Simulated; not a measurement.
Task: a convergence test of the plane-wave cutoff of Rb2Te, space group Fm-3m, with the Python package of the program (0.2.0). Give the script and its output. Settings (first run): LDA, PAW files from the folder soft_1, cutoff 250 eV, 4×4×4 k-points, fixed occupations. The script varies cutoff (eV): 250, 300, 350, 400.

```
CELL_PARAMETERS angstrom
0.00000 4.28110 4.28110
4.28110 0.00000 4.28110
4.28110 4.28110 0.00000
ATOMIC_POSITIONS crystal
Rb 0.25000 0.25000 0.25000
Rb 0.75000 0.75000 0.75000
Te 0.00000 0.00000 0.00000
```

`ecut.py`:
```python
"""Convergence of Rb2Te with the plane-wave cutoff."""

import warnings

import dft
import pandas as pd


def main() -> None:
    warnings.simplefilter("ignore", dft.DeckWarning)

    crystal = (
        dft.Lattice.of((0.0, 4.28110443, 4.28110443), (4.28110443, 0.0, 4.28110443), (4.28110443, 4.28110443, 0.0))
        .atom("Rb", (0.25, 0.25, 0.25))
        .atom("Rb", (0.75, 0.75, 0.75))
        .atom("Te", (0.0, 0.0, 0.0))
    )

    base = (
        crystal.calculation()
        .pseudopotentials("paw", paw={"folder": "soft_1"})
        .occupations("fixed")
        .scf(tolerance=1e-10)
        .kpoints(4)
        .functional(dft.Functional.LDA)
        .band_table()
    )

    rows = []
    for value in [250, 300, 350, 400]:
        summary = base.basis(value).run(threads=1).report
        rows.append((value, summary["free_energy_ev"] / len(summary["lattice"]["sites"]), summary["n_iterations"], summary["gap_by_band_count_ev"], summary["n_pw"]))

    table = pd.DataFrame(rows, columns=["cutoff (eV)", "F/atom (eV)", "iterations", "gap by band count (eV)", "plane waves"])
    print(table.round(5).to_string(index=False))

    # differences from the last row
    for row in rows[:-1]:
        shift = 1000 * (row[1] - rows[-1][1])
        print(f"{row[0]}: {shift:+.2f} meV/atom" + ("  (within 2 meV)" if abs(shift) < 2 else ""))


if __name__ == "__main__":
    main()
```

`python ecut.py` gives:
```text
 cutoff (eV)  F/atom (eV)  iterations  gap by band count (eV)  plane waves
         250  -4390.37619           9                 1.63207         1411
         300  -4390.58589           9                 1.64700         1837
         350  -4390.59916           9                 1.64758         2277
         400  -4390.59954           9                 1.64746         2741
250: +223.35 meV/atom
300: +13.65 meV/atom
350: +0.38 meV/atom  (within 2 meV)
```

Semilocal gaps usually lie well under measured ones. The PAW files read here were made with PBE, not with each functional that runs on them. The structure comes from a database of computed cells and needn't be a stable or known phase. Gaps and levels are Kohn-Sham values on a finite set of k-points, without spin-orbit coupling. Shifts are counted from the last row, which is itself no proven limit. The script silences the warnings on its input, which a real study should read. Processor time in the engine: 4.6 s on 1 thread of Intel(R) Xeon(R) Processor @ 2.30GHz, with other jobs on the host, peak memory 0.56 GiB.
